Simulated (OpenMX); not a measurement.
# ZrSe2 (P-3m1) in OpenMX: further runs

Runs on ZrSe2. Level: LDA. Tasks: band structure, single point, equation of state.

Program: OpenMX 3.8.5. These are calculated values, not measurements. Logs are shortened: lines on timing, memory, paths and dates and some standing lists are left out, and cuts for length are marked.

**Measured values to compare with.**

From “Stress-Tuned Optical Transitions in Layered 1T-MX2 (M= Hf, Zr, Sn; X= S, Se) Crystals”, 2022, arxiv:2210.12074, for a bulk crystal of ZrSe2: band gap 1.2 eV (indirect).

The runs below are set against these values where they give the same quantity.

## 1. The structure

Symmetry: P-3m1, No. 164, trigonal system. The conventional cell has a = 3.798 Å, b = 3.798 Å, c = 6.192 Å, α = 90.00°, β = 90.00°, γ = 120.00°. Around Zr (site symmetry -3m) lie 6 Se at 2.68 Å. Around Se (site symmetry 3m) lie 3 Zr at 2.68 Å.

## 2. Band structure, LDA

ZrSe2.dat reads:

```
System.CurrrentDirectory             ./
System.Name                          ZrSe2
DATA.PATH                            ./DFT_DATA13
level.of.stdout                      1
level.of.fileout                     0
Species.Number                       2
<Definition.of.Atomic.Species
  Zr  Zr7.0-s3p2d2           Zr_CA13
  Se  Se7.0-s3p2d2           Se_CA13
Definition.of.Atomic.Species>

Atoms.Number                         3
Atoms.SpeciesAndCoordinates.Unit     FRAC
<Atoms.SpeciesAndCoordinates
    1  Zr    0.0000000000    0.0000000000    0.0000000000   6.000  6.000
    2  Se    0.6666666667    0.3333333333    0.7500000000   3.000  3.000
    3  Se    0.3333333333    0.6666666667    0.2500000000   3.000  3.000
Atoms.SpeciesAndCoordinates>

Atoms.UnitVectors.Unit               Ang
<Atoms.UnitVectors
     3.7980000000    0.0000000000    0.0000000000
    -1.8990000000    3.2891644836    0.0000000000
     0.0000000000    0.0000000000    6.1920000000
Atoms.UnitVectors>

scf.XcType                           LDA
scf.SpinPolarization                 off
scf.ElectronicTemperature            580.226
scf.energycutoff                     400.0
scf.maxIter                          100
scf.EigenvalueSolver                 band
scf.Kgrid                            9 9 5
scf.Mixing.Type                      rmm-diisk
scf.Init.Mixing.Weight               0.05
scf.Min.Mixing.Weight                0.001
scf.Max.Mixing.Weight                0.3
scf.Mixing.History                   25
scf.Mixing.StartPulay                8
scf.criterion                        1.0e-8
scf.stress.tensor                    on
MD.Type                              nomd
Band.dispersion                      on
Band.Nkpath                          9
<Band.kpath
    9   0.000000  0.000000  0.000000    0.500000  0.000000  0.000000  G M
    5   0.500000  0.000000  0.000000    0.333333  0.333333  0.000000  M K
   10   0.333333  0.333333  0.000000    0.000000  0.000000  0.000000  K G
    5   0.000000  0.000000  0.000000    0.000000  0.000000  0.500000  G A
    9   0.000000  0.000000  0.500000    0.500000  0.000000  0.500000  A L
    5   0.500000  0.000000  0.500000    0.333333  0.333333  0.500000  L H
   10   0.333333  0.333333  0.500000    0.000000  0.000000  0.500000  H A
    5   0.500000  0.000000  0.500000    0.500000  0.000000  0.000000  L M
    5   0.333333  0.333333  0.000000    0.333333  0.333333  0.500000  K H
Band.kpath>
```

Potentials or basis: OpenMX 2013 LDA set, Zr7.0-s3p2d2, Se7.0-s3p2d2, grid cutoff 400 Ry.

On the command line:

```sh
openmx ZrSe2.dat -nt 1 > ZrSe2.std
```

ZrSe2.out:

```text
Required cutoff energy (Ryd) for 3D-grids = 400.0000
      Used cutoff energy (Ryd) for 3D-grids = 408.7435, 408.7435, 405.4737
  Num. of grids of a-, b-, and c-axes = 40, 40, 75

  Num.Grid1.    40
  Num.Grid2.    40
  Num.Grid3.    75

  Cell_Volume =    521.997000537409 (Bohr^3)
  GridVol     =      0.004349975004 (Bohr^3)
  Cell vectors (bohr) of the grid cell (gtv)
    gtv_a =  0.179429482616,  0.000000000000,  0.000000000000
    gtv_b = -0.089714741308,  0.155390490134,  0.000000000000
    gtv_c =  0.000000000000,  0.000000000000,  0.156015777617
    |gtv_a| =  0.179429482616
    |gtv_b| =  0.179429482617
    |gtv_c| =  0.156015777617

***********************************************************

***********************************************************
                  SCF history at MD= 1
***********************************************************

   SCF=   1  NormRD=  1.000000000000  Uele= -17.460194542115
   SCF=   2  NormRD=  1.111296980047  Uele= -17.521524255285
   SCF=   3  NormRD=  1.059842326930  Uele= -17.534940436820
   SCF=   4  NormRD=  0.538385725762  Uele= -17.677810888868
   SCF=   5  NormRD=  0.316510664801  Uele= -17.724439135223
   SCF=   6  NormRD=  0.217460614010  Uele= -17.719520843725
   SCF=   7  NormRD=  0.152512043060  Uele= -17.712982236620
   SCF=   8  NormRD=  0.107995074997  Uele= -17.708557238497
   SCF=   9  NormRD=  0.008666756695  Uele= -17.702475199967
   SCF=  10  NormRD=  0.016382705470  Uele= -17.694309787287
   SCF=  11  NormRD=  0.000940383231  Uele= -17.699112151291
   SCF=  12  NormRD=  0.000066849059  Uele= -17.699123253394
   SCF=  13  NormRD=  0.000003130007  Uele= -17.699092498707
   SCF=  14  NormRD=  0.000000231127  Uele= -17.699093999033
   SCF=  15  NormRD=  0.000000065932  Uele= -17.699093892741
   SCF=  16  NormRD=  0.000000003192  Uele= -17.699093932758
   SCF=  17  NormRD=  0.000000000205  Uele= -17.699093932544

***********************************************************
        Total energy (Hartree) at MD = 1
***********************************************************

  Uele.        -17.699093932544

  Ukin.         20.680065496768
  UH0.        -684.103363122737
  UH1.           0.014389606001
  Una.         -36.590858659765
  Unl.          12.170998317184
  Uxc0.         -6.552102107376
  Uxc1.         -6.552102107376
  Ucore.       632.239620332873
  Uhub.          0.000000000000
  Ucs.           0.000000000000
  Uzs.           0.000000000000
  Uzo.           0.000000000000
  Uef.           0.000000000000
  UvdW           0.000000000000
  Utot.        -68.693352244427

  Note:
[... 19 lines left out ...]
  (see also PRB 72, 045121(2005) for the energy contributions)

  Chemical potential (Hartree)      -0.205212689286

***********************************************************
           Eigenvalues (Hartree) of SCF KS-eq.
***********************************************************

   Chemical Potential (Hatree) =  -0.20521268928604
   Number of States            =  24.00000000000004
   Eigenvalues
              Up-spin           Down-spin

   kloop=0
   k1=  -0.44444 k2=  -0.44445 k3=  -0.40000

    1   -2.02502680430759  -2.02502680430759
    2   -1.22538330261237  -1.22538330261237
    3   -1.22110093858285  -1.22110093858285
    4   -1.22094456176355  -1.22094456176355
    5   -0.66443576578912  -0.66443576578912
    6   -0.64988737743497  -0.64988737743497
[... 10 lines left out ...]
   17   -0.01087416232446  -0.01087416232446
   18    0.00206947602101   0.00206947602101
[... 7 lines left out ...]
    3   -1.22110381649319  -1.22110381649319
    4   -1.22093749812954  -1.22093749812954
    5   -0.66289757732574  -0.66289757732574
    6   -0.65174993951377  -0.65174993951377
[... 10 lines left out ...]
   17   -0.02811696950030  -0.02811696950030
   18    0.02389747775485   0.02389747775485
   [... 39 higher levels ...]

   [... 200 further k-points ...]

   kloop=202
   k1=   0.00000 k2=  -0.00000 k3=   0.00000

    1   -2.02554258216618  -2.02554258216618
    2   -1.22274392694638  -1.22274392694638
    3   -1.21900351772705  -1.21900351772705
    4   -1.21900348087401  -1.21900348087401
    5   -0.69936046316292  -0.69936046316292
    6   -0.65279469987198  -0.65279469987198
[... 10 lines left out ...]
   17   -0.05360967416954  -0.05360967416954
   18   -0.02662773946680  -0.02662773946680
   [... 39 higher levels ...]

***********************************************************
                   Mulliken populations
***********************************************************

  Total spin moment (muB)   0.000000000

                    Up spin      Down spin     Sum           Diff
      1   Zr      5.635050412  5.635050412  11.270100824   0.000000000
      2   Se      3.182474794  3.182474794   6.364949588   0.000000000
      3   Se      3.182474794  3.182474794   6.364949588   0.000000000

 Sum of MulP: up   =    12.00000 down          =    12.00000
              total=    24.00000 ideal(neutral)=    24.00000

  Decomposed Mulliken populations

    1   Zr          Up spin      Down spin     Sum           Diff
            multiple
  s           0    0.990918344  0.990918344   1.981836689   0.000000000
   sum over m      0.990918344  0.990918344   1.981836689   0.000000000
  s           1    0.188596123  0.188596123   0.377192246   0.000000000
   sum over m      0.188596123  0.188596123   0.377192246   0.000000000
  s           2    0.001601418  0.001601418   0.003202837   0.000000000
   sum over m      0.001601418  0.001601418   0.003202837   0.000000000
   sum over m+mul  1.181115886  1.181115886   2.362231771   0.000000000
  px          0    0.992493623  0.992493623   1.984987245   0.000000000
  py          0    0.992493613  0.992493613   1.984987225   0.000000000
  pz          0    0.992902537  0.992902537   1.985805073   0.000000000
   sum over m      2.977889772  2.977889772   5.955779544   0.000000000
  px          1    0.099669008  0.099669008   0.199338016   0.000000000
  py          1    0.099669202  0.099669202   0.199338404   0.000000000
  pz          1    0.107473402  0.107473402   0.214946804   0.000000000
   sum over m      0.306811612  0.306811612   0.613623225   0.000000000
   sum over m+mul  3.284701384  3.284701384   6.569402769   0.000000000
  d3z^2-r^2   0    0.172044680  0.172044680   0.344089361   0.000000000
  dx^2-y^2    0    0.233956658  0.233956658   0.467913316   0.000000000
  dxy         0    0.233956010  0.233956010   0.467912020   0.000000000
[... 58 lines left out ...]
  pz          1    0.007315541  0.007315541   0.014631083   0.000000000
   sum over m      0.017351594  0.017351594   0.034703189   0.000000000
   sum over m+mul  2.156273573  2.156273573   4.312547145   0.000000000
  d3z^2-r^2   0    0.013263645  0.013263645   0.026527289   0.000000000
  dx^2-y^2    0    0.009680612  0.009680612   0.019361224   0.000000000
  dxy         0    0.009680574  0.009680574   0.019361147   0.000000000
  dxz         0    0.012103646  0.012103646   0.024207292   0.000000000
  dyz         0    0.012103665  0.012103665   0.024207331   0.000000000
   sum over m      0.056832142  0.056832142   0.113664284   0.000000000
  d3z^2-r^2   1    0.000300086  0.000300086   0.000600171   0.000000000
  dx^2-y^2    1   -0.001215752 -0.001215752  -0.002431505   0.000000000
  dxy         1   -0.001215745 -0.001215745  -0.002431490   0.000000000
  dxz         1    0.003395149  0.003395149   0.006790299   0.000000000
  dyz         1    0.003395126  0.003395126   0.006790252   0.000000000
   sum over m      0.004658864  0.004658864   0.009317728   0.000000000
   sum over m+mul  0.061491006  0.061491006   0.122982012   0.000000000

***********************************************************
       xyz-coordinates (Ang) and forces (Hartree/Bohr)
***********************************************************

<coordinates.forces
  3
    1    Zr     0.00000   0.00000   0.00000   0.000000000043  0.000000000000  0.000000000003
    2    Se     1.89900   1.09639   4.64400   0.000000000735  0.000033547014 -0.004716589430
    3    Se    -0.00000   2.19278   1.54800  -0.000000000777 -0.000033547014  0.004716589429
coordinates.forces>

***********************************************************
       Fractional coordinates of the final structure
***********************************************************

     1     Zr     0.00000000000000   0.00000000000000   0.00000000000000
     2     Se     0.66666666670000   0.33333333330000   0.75000000000000
     3     Se     0.33333333330000   0.66666666670000   0.25000000000000
```

It took 86 s on 1 thread of Arm Neoverse V2, shared host; peak memory 0.84 GiB.

What came out:

| Quantity | Value |
| --- | --- |
| Free energy | -1869.2427 eV |
| Pressure | -2.0 GPa |
| Largest force | 0.243 eV/Å |
| Band gap on the k mesh | 0.21 eV, indirect (least direct gap 0.85 eV) |
| Band gap along the path | 0.17 eV, indirect (least direct gap 0.85 eV) |
| Mulliken charges | Zr +0.73; Se -0.36 e |

Forces in eV/Å, atoms in the order of the input:
```
Zr   0.000  0.000  0.000
Se   0.000  0.002 -0.243
Se   0.000 -0.002  0.243
```

Levels at the corners of the path, in eV from the valence-band top:
```
point  band 8  band 9  band 10  band 11  band 12  band 13  band 14  band 15  band 16  band 17
    Γ   -2.86   -2.86    -0.08    -0.08     0.00     0.85     0.85     1.38     4.21     4.21
    M   -3.04   -2.80    -2.63    -2.21    -1.44     0.37     2.31     2.65     4.76     4.97
    K   -3.68   -3.68    -2.41    -2.41    -1.85     1.50     2.43     2.43     4.01     4.01
    Γ   -2.86   -2.86    -0.08    -0.08     0.00     0.85     0.85     1.38     4.21     4.21
    A   -2.81   -2.81    -2.12    -0.25    -0.25     0.82     0.82     1.75     4.63     4.63
    L   -3.71   -2.80    -2.64    -1.12    -1.03     0.17     2.31     2.63     4.39     5.17
    H   -3.85   -3.49    -2.49    -2.09    -2.09     1.57     2.03     2.03     4.85     4.85
  A|L   -2.81   -2.81    -2.12    -0.25    -0.25     0.82     0.82     1.75     4.63     4.63
  M|K   -3.04   -2.80    -2.63    -2.21    -1.44     0.37     2.31     2.65     4.76     4.97
    H   -3.85   -3.49    -2.49    -2.09    -2.09     1.57     2.03     2.03     4.85     4.85
```

Caveat: Mulliken charges move with the basis; the basis of atomic orbitals isn't converged, which shifts pressures, moduli and gaps.

(Part 1 of 2 ends here.)
